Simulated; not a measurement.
## SCF log, V$_{2}$O$_{5}$

System: V$_{2}$O$_{5}$, the coordinates of a database entry, unrelaxed (space group Pmn2_1); the cell holds 14 atoms. Forces or pressure are large there, so the entry is far from the computed equilibrium and may be faulty or of a sample under other conditions, or the chosen U doesn't suit it. Source: COD entry 1011225; the sample's temperature and pressure aren't taken into account, and it need not be the stable phase.

Theory: DFT, PBE+U, PAW, plane waves, scalar-relativistic.

The input:

```yaml
crystal:
  lattice:
    - [11.48, 0.0, 0.0]
    - [0.0, 4.36, 0.0]
    - [0.0, 0.0, 3.555]
  atoms:
    - { symbol: V, position: [0.146, 0.09, 0.0] }
    - { symbol: V, position: [0.354, 0.91, 0.5] }
    - { symbol: V, position: [0.854, 0.09, 0.0] }
    - { symbol: V, position: [0.646, 0.91, 0.5] }
    - { symbol: O, position: [0.155, 0.45, 0.92] }
    - { symbol: O, position: [0.345, 0.55, 0.42] }
    - { symbol: O, position: [0.845, 0.45, 0.92] }
    - { symbol: O, position: [0.655, 0.55, 0.42] }
    - { symbol: O, position: [0.5, 0.83, 0.61] }
    - { symbol: O, position: [0.0, 0.17, 0.11] }
    - { symbol: O, position: [0.195, 0.04, 0.46] }
    - { symbol: O, position: [0.305, 0.96, 0.96] }
    - { symbol: O, position: [0.805, 0.04, 0.46] }
    - { symbol: O, position: [0.695, 0.96, 0.96] }
hamiltonian:
  xc: pbe
  pseudopotentials: { kind: paw }
  hubbard: { sites: [{ species: V, l: d, u_eff: 2.2 }] }
basis:
  ecutwfc: 420
kpoints:
  mp_grid: { grid: [2, 3, 4] }
scf:
  occupations: { method: fermi_dirac, width: 0.02 }
  lower_state_search: "off"
output:
  forces: true
  stress: true
```

The run was started with:
```sh
dft run input.yaml --threads 4 --pin off --max-ram 9216MiB --backend cpu --events-out ev --progress --plain --runs-dir out
```

What the program printed (shortened):

```
V: projections on atomic orbitals take those of the free atom [Ne] 3s2 3p6 3d3 4s2, of charge +0.00 (hamiltonian.pseudopotentials.projection_atoms); the dataset's partial waves leave at most 5.8e-7 of an orbital's norm unspanned inside its sphere
O: projections on atomic orbitals take those of the free atom [He] 2s2 2p4, of charge +0.00 (hamiltonian.pseudopotentials.projection_atoms); the dataset's partial waves leave at most 1.9e-8 of an orbital's norm unspanned inside its sphere
Pseudopotentials: kind: paw
Pseudopotential: V, paw, valence charge 13, recommended cutoff 420 eV (normal), V.paw
Pseudopotential: O, paw, valence charge 6, recommended cutoff 420 eV (normal), O.paw
Functional definition: PBE
Crystal: 14 atoms, lattice volume = 177.938 Å³
Basis set: ecut = 420 eV, 3467 PW (Γ), exchange–correlation on 160×60×48 points (8 copies of the dense FFT grid, shifted against one another)
Bands: 70, of which v1, the nominal top of the filled ones, is band 56 counted from 1 (55 counted from 0)
Symmetry: 4 space group operations
Space group: Pmn21 (ITA 31), of the structure as read, at distance tolerance 5.6e-5 Å
k-points: 12 of 24 (time reversal used)
Non-local potential: V, projectors of the file, l = 0: 3, l = 1: 2, l = 2: 3, l = 3: 1
Non-local potential: O, projectors of the file, l = 0: 2, l = 1: 2, l = 2: 1
Initial density: superposition of atomic densities (chi_scale 0.1, normalization cell, long waves of neutral atoms under a Hubbard term (reshape's long-wave potential 0.04 eV rms, cloud 2.19 Å wide))
Initial wavefunctions: pseudopotential atomic-orbital guess
Functional: x = pbe(κ = 0.804, μ = 0.2195149727645171), c = pbe(β = 0.06672455060314922)
SCF iter   1: F=—  HF=-17320.441999 eV  |F-HF|=—  |Δ(HF+E_count)|=         —  Δρ=9.77e-2  dr2=2.27e1  ethr=3.10e-3  ⟨swp⟩=5.7  Hψ=2806  notcnv=0  defer=17
preconditioner: auto → Resta (q_TF=auto, 2.526 Å⁻¹)  ε∞=7.9  [insulator: Δε(μ)=0.863 eV  Ē_g=9.477 eV  σ=0.020 eV  W_gap=1.00  n_scr=48 (ndim 8)  ℏωp=24.9 eV  f_vac=0.098  D(μ)=0.00/eV (n_scr^D=0)  ε∞_Penn≈7.9]
SCF iter   2: F=—  HF=-17318.014916 eV  |F-HF|=—  |Δ(HF+E_count)|=    2.43e0  Δρ=8.36e-2  dr2=1.20e1  ethr=3.10e-3  ⟨swp⟩=2.2  Hψ=1531  notcnv=0  defer=92
SCF iter   3: F=—  HF=-17316.605367 eV  |F-HF|=—  |Δ(HF+E_count)|=    1.41e0  Δρ=4.09e-2  dr2=4.18e0  ethr=3.10e-3  ⟨swp⟩=2.0  Hψ=1446  notcnv=0  defer=102
SCF iter   4: F=—  HF=-17316.199247 eV  |F-HF|=—  |Δ(HF+E_count)|=   4.06e-1  Δρ=2.31e-2  dr2=1.26e0  ethr=3.10e-3  ⟨swp⟩=2.0  Hψ=1164  notcnv=0  defer=102
SCF iter   5: F=—  HF=-17315.983219 eV  |F-HF|=—  |Δ(HF+E_count)|=   2.16e-1  Δρ=7.87e-3  dr2=1.94e-1  ethr=1.13e-3  ⟨swp⟩=2.3  Hψ=1230  notcnv=0  defer=99
SCF iter   6: F=—  HF=-17315.991916 eV  |F-HF|=—  |Δ(HF+E_count)|=   8.70e-3  Δρ=3.75e-3  dr2=3.67e-2  ethr=1.73e-4  ⟨swp⟩=2.9  Hψ=1457  notcnv=0  defer=99
SCF iter   7: F=—  HF=-17316.002674 eV  |F-HF|=—  |Δ(HF+E_count)|=   1.08e-2  Δρ=2.22e-3  dr2=1.36e-2  ethr=3.27e-5  ⟨swp⟩=2.2  Hψ=1261  notcnv=0  defer=99
SCF iter   8: F=—  HF=-17316.009643 eV  |F-HF|=—  |Δ(HF+E_count)|=   6.97e-3  Δρ=1.26e-3  dr2=3.59e-3  ethr=1.21e-5  ⟨swp⟩=2.0  Hψ=1162  notcnv=0  defer=99
SCF iter   9: F=—  HF=-17316.012250 eV  |F-HF|=—  |Δ(HF+E_count)|=   2.61e-3  Δρ=4.26e-4  dr2=4.27e-4  ethr=3.21e-6  ⟨swp⟩=2.0  Hψ=1172  notcnv=0  defer=99
SCF iter  10: F=—  HF=-17316.012455 eV  |F-HF|=—  |Δ(HF+E_count)|=   2.05e-4  Δρ=1.87e-4  dr2=7.27e-5  ethr=3.81e-7  ⟨swp⟩=2.0  Hψ=1034  notcnv=0  defer=99
SCF iter  11: F=—  HF=-17316.012475 eV  |F-HF|=—  |Δ(HF+E_count)|=   2.00e-5  Δρ=5.26e-5  dr2=5.60e-6  ethr=6.49e-8  ⟨swp⟩=2.0  Hψ=1126  notcnv=0  defer=99
SCF iter  12: F=—  HF=-17316.012476 eV  |F-HF|=—  |Δ(HF+E_count)|=   2.85e-7  Δρ=1.24e-5  dr2=3.06e-7  ethr=5.00e-9  ⟨swp⟩=2.0  Hψ=991  notcnv=0  defer=99
SCF iter  13: F=-17316.012476 eV  HF=-17316.012476 eV  |F-HF|=1.32e-8  |Δ(HF+E_count)|=   1.78e-7  Δρ=5.63e-6  dr2=5.28e-8  ethr=8.93e-11  ⟨swp⟩=4.0  Hψ=2638  notcnv=0
SCF 1 converged in 13 iterations: F = -17316.012476 eV  dr2 = 5.28e-8
  greatest PAW one-centre occupation: 1.000 electrons in one spin orbital (limit 2), on the V atom at site 3 (counted from 0), in its partial waves of l = 0
SCF converged after 13 iterations
Free energy (F): -17316.012476 eV
Harris-Foulkes:  -17316.012476 eV  (|F-HF|=1.32e-8)
Internal energy: -17316.012476 eV  (E = F + TS)
E sigma→0 (E₀):  -17316.012476 eV
Fermi energy:    6.146321 eV
--- Per-component energies (eV) ---
  E_band       = -1384.768086
  E_kinetic    = 3105.474593
  E_local      = -11745.514931  (includes V_loc(G=0)·N_el)
  E_nonlocal   = 277.886018
  E_hartree    = 4850.863490
  E_xc         = -1258.741482
  E_vxc        = -1601.295001  (∫ρ·V_xc dr)
  E_hubbard    = 9.508024  (on-site DFT+U / exact-exchange correction)
  E_vhub       = 4.709089  (the Hubbard potential's part of the band-sum identity)
  E_paw        = -6019.107437  (= ΣΔE_a)
  E_vpaw       = -1127.780751  (= ΣTr[D̂ρ^β])
  E_aug_tail   = 0.025422  (compensation charges beyond the density's cutoff)
  E_ewald      = -6536.406173
  E_smearing   = -0.000000  (= −TS)
  E_closure    = 0.000000  (closes the sum)
  Σ components = -17316.012476   (vs F -17316.012476, Δ=0.00e0)
--- Forces (eV/Å), atoms counted from 1 ---
  atom   1  V     -0.13984965     2.69187207    -2.10588302
  atom   2  V      0.13984965    -2.69187207    -2.10588302
  atom   3  V      0.13984965     2.69187207    -2.10588302
  atom   4  V     -0.13984965    -2.69187207    -2.10588302
  atom   5  O      1.04348272     1.08290310     0.22558090
  atom   6  O     -1.04348272    -1.08290310     0.22558090
  atom   7  O     -1.04348272     1.08290310     0.22558090
  atom   8  O      1.04348272    -1.08290310     0.22558090
  atom   9  O     -0.00000000     3.77105639     0.57644381
  atom  10  O      0.00000000    -3.77105639     0.57644381
  atom  11  O     -1.83670148    -0.46910127     1.59211055
  atom  12  O      1.83670148     0.46910127     1.59211055
  atom  13  O      1.83670148    -0.46910127     1.59211055
  atom  14  O     -1.83670148     0.46910127     1.59211055
  max |Σ_I F_I| component: 1.21e-4 eV/Å
--- Stress (GPa, compression-positive) ---
       28.024473      -0.000000      -0.000000
       -0.000000       2.005435       0.000000
       -0.000000       0.000000      16.606093
  P = ⅓ Tr σ = 15.5453 GPa (155.453 kbar)
```

The run took 10 s on 4 threads of Arm Neoverse V1 (shared host), peak memory 0.61 GiB.
